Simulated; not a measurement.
Runs of the program on MgAl2C2. It takes space group P-3m1 (No. 164, trigonal). The conventional cell has a = 3.377 Å, b = 3.377 Å, c = 5.817 Å, α = 90.00°, β = 90.00°, γ = 120.00°. Al (site symmetry 3m) has 4 C at 2.06 to 2.08 Å as nearest neighbours. Mg (site symmetry -3m) is surrounded by 6 C at 2.49 Å. C (site symmetry 3m) has 4 Al at 2.06 to 2.08 Å as nearest neighbours.

| level | cell | target pressure (GPa) | gap on the mesh (eV) | pressure (GPa) | relaxed volume (Å³/atom) |
| --- | --- | --- | --- | --- | --- |
| PBEsol+D3(BJ) | relaxed | - | 1.76 | 0.0 | (b) |
| PBEsol | relaxed to 30 GPa | 30 | 1.71 | 30.0 | - |
| PBEsol | relaxed to 20 GPa | 20 | 1.73 | 20.0 | - |
| PBEsol+D4 | relaxed | - | 1.76 | 0.0 | 11.23 |
| PBEsol | relaxed | - | (a) | 0.0 | 11.40 |

Alike in all rows: task relaxation of cell and atoms; potentials or basis built-in PAW; no spin polarisation; k mesh 7 × 7 × 4; cutoff (eV) 420; smearing fermi-dirac 0.05 eV.

**Question.** Estimate the missing entries.

**Answer.** (a) 1.77; (b) 11.08.

Caveats: odd divisions of the mesh miss points on the zone boundary, where band edges often lie, so the gap on the mesh can be too wide; the plane-wave basis is chosen anew once the cell has moved, so the energies of steps on either side of that aren't comparable; the PAW data sets come from PBE, with cores solved anew for the run's functional, which leaves a small shift of forces and pressure; the volume moved by over 15 % (some runs).

A k mesh can miss the band edges.

Runs at the PBE level aren't shown here.

Wall-clock times with 5 atoms in the input: PBEsol+D3(BJ) cell relaxation, 14 s; PBEsol cell relaxation (3 runs), 11 to 15 s each; PBEsol+D4 cell relaxation, 18 s. They ran on 2 threads of Arm Neoverse N1. Launch command: `dft run input.yaml --threads 2 --pin off --max-ram 5632MiB --backend cpu --events-out ev --progress --plain --runs-dir out`. The times give a sense of scale, and aren't a controlled comparison. The hosts were shared, so the times are rough. The program was a development build.
